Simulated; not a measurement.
# TiS2: lattice vibrations and screening, part 4 of 4

This session takes TiS2 and sets out to relax the cell, relax to small forces and stress, get the zone-centre modes and read the electric field gradients at the nuclei.

DFT PBE, scalar-relativistic, plane waves, PAW. The steps go on from the part before.

## (6) Field gradients

input.yaml

```yaml
crystal:
  lattice:
    - [0.0, 4.9126727498, 4.9126727498]
    - [4.9126727498, 0.0, 4.9126727498]
    - [4.9126727498, 4.9126727498, 0.0]
  atoms:
    - { symbol: Ti, position: [0.125, 0.125, 0.625] }
    - { symbol: Ti, position: [0.125, 0.625, 0.125] }
    - { symbol: Ti, position: [0.625, 0.125, 0.125] }
    - { symbol: Ti, position: [0.125, 0.125, 0.125] }
    - { symbol: S, position: [0.3726598022, 0.3726598022, 0.3726598022] }
    - { symbol: S, position: [0.3679794066, 0.8773401978, 0.8773401978] }
    - { symbol: S, position: [0.8773401978, 0.8773401978, 0.3679794066] }
    - { symbol: S, position: [0.8773401978, 0.3679794066, 0.8773401978] }
    - { symbol: S, position: [0.8773401978, 0.8773401978, 0.8773401978] }
    - { symbol: S, position: [0.8820205934, 0.3726598022, 0.3726598022] }
    - { symbol: S, position: [0.3726598022, 0.8820205934, 0.3726598022] }
    - { symbol: S, position: [0.3726598022, 0.3726598022, 0.8820205934] }
basis:
  ecutwfc: 420
kpoints:
  mp_grid: { grid: [6, 6, 6] }
hamiltonian:
  xc: pbe
scf:
  occupations: { method: fermi_dirac, width: 0.15 }
output:
  forces: true
  stress: true
  eigenvalues: true
  efg: {}
checkpoint:
  read: start.run
  write: ck
  compress: false
  write_wavefunctions: false
  write_every: 100000
```

On the command line:

```
$ dft run input.yaml --threads 8 --pin off --max-ram 22528MiB --backend cpu --events-out ev --progress --plain --runs-dir out
```

Standard output:

```text
Warning: RAYON_NUM_THREADS=8 ignored (pool sized by the plan → 8); use --threads N
band count auto-derived: 63 (N_el = 96.0; filled up to band 48; 60 by the electrons, moments and atoms)
Engine: dft, aarch64-unknown-linux-gnu
Pseudopotentials: kind: paw
Pseudopotential: Ti, paw, valence charge 12, recommended cutoff 420 eV (normal), Ti.paw
Pseudopotential: S, paw, valence charge 6, recommended cutoff 420 eV (normal), S.paw
Functional definition: PBE
  parameter kappa = 0.804
  parameter beta = 0.06672455060314922
  exchange = pbe_x(kappa = kappa, mu = beta*pi^2/3)
  correlation = pbe_c(beta = beta)
Crystal: 12 atoms, lattice volume = 237.128 Å³
Basis set: ecut = 420 eV, 4645 PW (Γ), exchange–correlation on 96×96×96 points (8 copies of the dense FFT grid, shifted against one another)
Bands: 63, of which v1, the nominal top of the filled ones, is band 48 counted from 1 (47 counted from 0)
Symmetry: 48 space group operations
Space group: Fd-3m (ITA 227), of the structure as read, at distance tolerance 6.2e-5 Å
k-points: 16 of 216
Non-local potential: Ti, projectors of the file, l = 0: 3, l = 1: 2, l = 2: 3, l = 3: 1
Non-local potential: S, projectors of the file, l = 0: 2, l = 1: 2, l = 2: 2
PAW form: soft (Blöchl's): semilocal exchange-correlation on the pseudo side does not see the compensation charge
PAW one-centre angular grid: Ti, 590 points (default); XC on 64 Gauss nodes
PAW one-centre angular grid: S, 110 points (default); XC on 64 Gauss nodes
Initial density: read from a saved state, or passed on in memory by an earlier SCF of this step, an earlier step, the calling program or the single point that the run made first
Initial wavefunctions: pseudopotential atomic-orbital guess
Functional: x = pbe(κ = 0.804, μ = 0.2195149727645171), c = pbe(β = 0.06672455060314922)
iter 1 solved again at ethr=7.23e-8 eV; its pass at ethr=3.10e-3 eV (dr2=6.94e-5 eV) is discarded
SCF iter   1: F=—  HF=-17230.587667 eV  |F-HF|=—  |Δ(HF+E_count)|=         —  Δρ=4.95e-7  dr2=5.02e-10  ethr=7.23e-8  ⟨swp⟩=3.1  Hψ=6485  notcnv=0
eigensolver tolerance schedule: the retry pair's looser diagonalisation over-reported the residual by 138442.05 of it (diagonalisation noise at an unbounded share of the residual, at the tolerance the schedule requests for it); recorded, not acted on — ethr = c·dr2/N_el stays at c = 1.0e-1
preconditioner: auto → LDOS  [metal: Δε(μ)=0.266 eV  Ē_g=6.782 eV  σ=0.150 eV  W_gap=0.41  n_scr=58 (ndim 8)  ℏωp=19.3 eV  f_vac=0.021  D(μ)=2.01/eV (n_scr^D=8)  β→1.0]
SCF iter   2: F=-17230.587667 eV  HF=-17230.587667 eV  |F-HF|=1.61e-9  |Δ(HF+E_count)|=   2.63e-8  Δρ=8.34e-7  dr2=1.99e-9  ethr=1.00e-12  ⟨swp⟩=7.7  Hψ=3648  notcnv=0
SCF 1 converged in 2 iterations: F = -17230.587667 eV  dr2 = 1.99e-9
SCF converged after 2 iterations
Free energy (F): -17230.587667 eV
Harris-Foulkes:  -17230.587667 eV  (|F-HF|=1.61e-9)
Internal energy: -17230.409979 eV  (E = F + TS)
E sigma→0 (E₀):  -17230.498823 eV
Entropy (-TS):   -0.177687 eV (-14.807 meV/atom)
Fermi energy:    7.236324 eV
--- Per-component energies (eV) ---
  E_band       = -897.971597
  E_kinetic    = 1938.391077
  E_local      = -6438.902375  (includes V_loc(G=0)·N_el)
  E_nonlocal   = 251.026495
  E_hartree    = 2627.466002
  E_xc         = -1168.730071
  E_vxc        = -1189.736801  (∫ρ·V_xc dr)
  E_paw        = -8986.959161  (= ΣΔE_a)
  E_vpaw       = -713.683798  (= ΣTr[D̂ρ^β])
  E_aug_tail   = 0.000510  (compensation charges beyond the density's cutoff)
  E_ewald      = -5452.702456
  E_smearing   = -0.177687  (= −TS)
  E_closure    = -0.000000  (closes the sum)
  Σ components = -17230.587667   (vs F -17230.587667, Δ=0.00e0)
--- Forces (eV/Å), atoms counted from 1 ---
  atom   1  Ti     0.00000000    -0.00000000    -0.00000000
  atom   2  Ti     0.00000000     0.00000000    -0.00000000
  atom   3  Ti     0.00000000     0.00000000    -0.00000000
  atom   4  Ti     0.00000000     0.00000000     0.00000000
  atom   5  S     -0.00001917    -0.00001917    -0.00001917
  atom   6  S      0.00001917    -0.00001917    -0.00001917
  atom   7  S     -0.00001917    -0.00001917     0.00001917
  atom   8  S     -0.00001917     0.00001917    -0.00001917
  atom   9  S      0.00001917     0.00001917     0.00001917
  atom  10  S     -0.00001917     0.00001917     0.00001917
  atom  11  S      0.00001917    -0.00001917     0.00001917
  atom  12  S      0.00001917     0.00001917    -0.00001917
  max |Σ_I F_I| component: 2.55e-17 eV/Å
--- Stress (GPa, compression-positive) ---
       -0.000847      -0.000000      -0.000000
        0.000000      -0.000847      -0.000000
        0.000000      -0.000000      -0.000847
  P = ⅓ Tr σ = -0.0008 GPa (-0.008 kbar)
--- PAW observables at the nuclei: V_zz in 10²¹ V/m², potentials from the cell's mean, atoms counted from 1 ---
  atom   1  Ti V_zz =    +1.146675   η = 0.0000   by run symmetry: allowed
            electrostatic potential = -2524.536028 V   contact ρ = none
  atom   2  Ti V_zz =    +1.146675   η = 0.0000   by run symmetry: allowed
            electrostatic potential = -2524.536028 V   contact ρ = none
  atom   3  Ti V_zz =    +1.146675   η = 0.0000   by run symmetry: allowed
            electrostatic potential = -2524.536028 V   contact ρ = none
  atom   4  Ti V_zz =    +1.146675   η = 0.0000   by run symmetry: allowed
            electrostatic potential = -2524.536028 V   contact ρ = none
  atom   5  S  V_zz =    -1.168798   η = 0.0000   by run symmetry: allowed
            electrostatic potential = -1633.453990 V   contact ρ = none
  atom   6  S  V_zz =    -1.168798   η = 0.0000   by run symmetry: allowed
            electrostatic potential = -1633.453990 V   contact ρ = none
  atom   7  S  V_zz =    -1.168798   η = 0.0000   by run symmetry: allowed
            electrostatic potential = -1633.453990 V   contact ρ = none
  atom   8  S  V_zz =    -1.168798   η = 0.0000   by run symmetry: allowed
            electrostatic potential = -1633.453990 V   contact ρ = none
  atom   9  S  V_zz =    -1.168798   η = 0.0000   by run symmetry: allowed
            electrostatic potential = -1633.453990 V   contact ρ = none
  atom  10  S  V_zz =    -1.168798   η = 0.0000   by run symmetry: allowed
            electrostatic potential = -1633.453990 V   contact ρ = none
  atom  11  S  V_zz =    -1.168798   η = 0.0000   by run symmetry: allowed
            electrostatic potential = -1633.453990 V   contact ρ = none
  atom  12  S  V_zz =    -1.168798   η = 0.0000   by run symmetry: allowed
            electrostatic potential = -1633.453990 V   contact ρ = none
--- Band table (eV; the first three rows and the last of 16) ---
  k-point 0: bands = ["-50.2844", "-50.2750", "-50.2750", "-50.2750", "-26.6157", "-26.5478", "-26.5478", "-26.5478", "-26.5140", "-26.5140", "-26.4825", "-26.4825", "-26.4825", "-26.4780", "-26.4780", "-26.4780", "-6.2716", "-4.6425", "-4.6337", "-4.6337", "-4.6337", "-4.5790", "-4.5790", "-4.5790", "2.0569", "2.1036", "2.1036", "2.1036", "3.0923", "3.0923", "3.2463", "4.3563", "4.3563", "4.7042", "4.7042", "4.7042", "5.2583", "5.2583", "5.2583", "5.7307", "5.7307", "5.7307", "5.7618", "5.7618", "5.7618", "7.0170", "7.0170", "7.3531", "7.3531", "7.3531", "7.6271", "8.1362", "8.1362", "8.1362", "8.8162", "8.8162", "8.8162", "9.1006", "9.1006", "9.1006", "10.8880", "10.8880", "11.1466"]
  k-point 1: bands = ["-50.2840", "-50.2755", "-50.2750", "-50.2750", "-26.6107", "-26.5468", "-26.5454", "-26.5454", "-26.5131", "-26.5131", "-26.4887", "-26.4840", "-26.4840", "-26.4799", "-26.4799", "-26.4780", "-6.1932", "-4.7799", "-4.6562", "-4.6562", "-4.6499", "-4.5667", "-4.5604", "-4.5604", "2.1855", "2.2176", "2.2176", "2.3646", "3.1200", "3.1200", "3.3013", "4.3039", "4.3039", "4.6347", "4.6418", "4.6418", "5.0894", "5.2207", "5.2207", "5.4691", "5.5032", "5.5032", "5.7893", "5.7893", "5.8453", "6.7730", "7.0876", "7.0876", "7.4098", "7.4098", "7.8196", "8.2500", "8.2500", "8.3434", "8.8146", "8.8146", "8.8148", "9.0801", "9.0801", "9.0941", "10.7495", "10.7495", "11.0012"]
  k-point 2: bands = ["-50.2828", "-50.2766", "-50.2750", "-50.2750", "-26.5995", "-26.5428", "-26.5401", "-26.5401", "-26.5098", "-26.5098", "-26.5042", "-26.4917", "-26.4917", "-26.4809", "-26.4809", "-26.4780", "-5.9776", "-5.1056", "-4.6856", "-4.6856", "-4.6687", "-4.5572", "-4.5389", "-4.5389", "2.5042", "2.5090", "2.5090", "3.0629", "3.1836", "3.1836", "3.3975", "4.1124", "4.1124", "4.5236", "4.5280", "4.5280", "4.6578", "4.8091", "4.8091", "4.9738", "5.5434", "5.5434", "5.7941", "5.8738", "5.8738", "6.0528", "6.9483", "6.9483", "7.6410", "7.6410", "8.1282", "8.4719", "8.4719", "8.4958", "8.7983", "8.7983", "8.8115", "9.0388", "9.0388", "9.0497", "10.5638", "10.5638", "10.7260"]
  k-point 15: bands = ["-50.2797", "-50.2797", "-50.2750", "-50.2750", "-26.5679", "-26.5679", "-26.5241", "-26.5241", "-26.5131", "-26.5131", "-26.5046", "-26.5046", "-26.4918", "-26.4918", "-26.4835", "-26.4835", "-5.4301", "-5.4301", "-4.9705", "-4.9705", "-4.5846", "-4.5846", "-4.4732", "-4.4732", "3.0532", "3.0532", "3.3347", "3.3347", "3.3815", "3.3815", "3.7253", "3.7253", "3.9679", "3.9679", "4.3070", "4.3070", "4.5729", "4.5729", "4.8282", "4.8282", "5.2653", "5.2653", "5.4164", "5.4164", "5.9544", "5.9544", "6.1784", "6.1784", "8.0037", "8.0037", "8.3438", "8.3438", "8.7636", "8.7636", "8.8536", "8.8536", "9.1238", "9.1238", "9.2931", "9.2931", "10.0191", "10.0191", "10.2472"]
```

Wall time 2.5 s (8 threads of an Arm CPU, shared host); peak memory 1.1 GiB.

Field gradients at the distinct sites:

| atom | V_zz (10²¹ V/m²) | η |
| --- | --- | --- |
| Ti1 | 1.15 | 0.00 |
| S5 | -1.17 | 0.00 |

## (7) Summary of results

This closing draws on all 4 parts. Changes of volume or cell count from the first structure of part 1.

```
                                                               quantity                                                                      value
                                            relaxed cell (conventional)  a = 9.825 Å, b = 9.825 Å, c = 9.825 Å, α = 90.00°, β = 90.00°, γ = 90.00°
                                                   space group (0.01 Å)                                                            Fd-3m (No. 227)
                                                                 volume                                                              19.76 Å³/atom
formation energy (elements from runs with the same settings, not shown)                                                              -1.28 eV/atom
                                                     optical modes at Γ                                                             44 to 361 cm⁻¹
                                                  largest V_zz, in size                                                       1.17 ×10²¹ V/m² at S
```

What this shows: The relaxed volume is 0.5 % larger than at the start. No zone-centre mode is imaginary. That tests stability at Γ alone. The largest field gradient is at S5 (-1.17 ×10²¹ V/m²); where the nucleus has a quadrupole moment, the product sets the coupling seen in NMR or NQR. η is zero at all sites: each lies on an axis of threefold or higher symmetry, or has no gradient. For a metal these values are sensitive to the k mesh.
